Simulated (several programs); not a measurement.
## BaSrO2 (P4/mmm) from semi-empirical methods to plane-wave DFT

A 4-atom cell of BaSrO2 (P4/mmm) from a materials database, relaxed with r2SCAN in the unnamed code, was computed with several methods. Space group P4/mmm (No. 123), tetragonal; a = 3.800 Å, c = 5.368 Å in the conventional setting, 19.38 Å³ an atom. Ba is surrounded by 6 O at 2.68–2.69 Å; Sr is surrounded by 6 O at 2.68–2.69 Å; O is surrounded by 2 Ba at 2.68 Å and 4 Sr at 2.69 Å; O is surrounded by 2 Sr at 2.68 Å and 4 Ba at 2.69 Å. Spin-unpolarised throughout; all numbers are computed.

```xyz
4
Lattice="3.7996 0.0000 0.0000 0.0000 3.7996 0.0000 0.0000 0.0000 5.3684" Properties=species:S:1:pos:R:3 pbc="T T T"
Ba    1.8998    1.8998    2.6842
Sr    0.0000    0.0000    0.0000
O     1.8998    1.8998    0.0000
O     0.0000    0.0000    2.6842
```

Gaps and times are for a single point on this cell; volume and bulk modulus come from each method's own relaxation or energy curve at fixed shape, which is too stiff where a cell has free coordinates or axes. Times are rough, from shared hosts (Arm Neoverse V1; Arm Neoverse V2). A dagger marks a closed or tiny gap in a crystal that DFT finds insulating: a failure of the method or a wrong SCF state. A double dagger marks a value from a curve with shape and coordinates held. PM6 (MOPAC), PM7 (MOPAC), GFN2-xTB (tblite) treat a cluster of cells at its zone centre, which samples few k points: where these miss a band edge, the gap comes out too large for that reason alone. Gaps from k meshes are read at a limited set of points (mesh, symmetry points, PBE's band edges), so each method's own least gap may be somewhat smaller. xTB and the PM methods were fitted mostly to molecules, and can miss a solid's gap by electronvolts. Minimal bases can be far off for gaps. Times of the plane-wave ladder aren't listed, since it ran on unlike processors and cards. G0W0 is at finite bands, cutoff and mesh. d marks a direct gap, i an indirect one (no mark: not told apart), a dash a value that wasn't computed or didn't pass its checks.

```
                              method              kind       gap (eV)  own volume (Å³/atom)  bulk modulus (GPa)  atoms computed  processor time
                              PBEsol         semilocal              –                 18.89                   –               4               –
light PBE (260 eV and a coarse mesh)  light plane-wave         2.20 i                     –                   –               4           1.4 s
                         PM7 (MOPAC)    semi-empirical           1.28                     –                   –         cluster               –
                                 LDA         semilocal         2.09 i                 18.29                   –               4               –
                                 PBE         semilocal         2.24 i                 19.72                 75‡               4               –
                         PM6 (MOPAC)    semi-empirical           3.27                     –                   –         cluster               –
                      PBE/SZV (CP2K)       small basis  overlap 0.19†                     –                   –               4               –
                   GFN2-xTB (tblite)     tight binding          0.00†                     –                   –         cluster               –
                              r2SCAN         semilocal         2.62 i                 19.38                 83‡               4               –
                     PBE/DZVP (CP2K)       small basis         2.33 i                20.19‡                 74‡               4               –
                             PBE+SOC         semilocal         2.13 i                     –                   –               4               –
                             LC-ωPBE            hybrid         8.86 i                     –                   –               4               –
                                PBE0            hybrid         4.32 i                     –                   –               4               –
                               HSE06            hybrid         3.59 i                 19.27                   –               4               –
                        Hartree-Fock    exact exchange        11.19 i                     –                   –               4               –
                            DDH-PBE0            hybrid         4.32 i                     –                   –               4               –
              PBE/single zeta (GPAW)       small basis         1.93 i                     –                   –               4               –
                           HSE06+SOC            hybrid         3.47 i                     –                   –               4               –
  G0W0@PBE (220 eV screening cutoff)         many-body           3.64                     –                   –               4               –
```

Against HSE06 (3.59 eV) and with closed or daggered gaps left aside, the nearest gap at the points sampled is that of G0W0@PBE (220 eV screening cutoff) (+0.05 eV) and the farthest that of Hartree-Fock (+7.60 eV). HSE06 is only a yardstick of convenience, and nearness to it can be luck.

Volumes against r2SCAN's: PBEsol -2.5 %, LDA -5.6 %, PBE +1.8 %, HSE06 -0.5 %.

Runs without a result: GFN1-xTB (tblite) (single point), GLLB-SC (GPAW) (single point).

Only the rows marked +SOC include spin-orbit coupling.
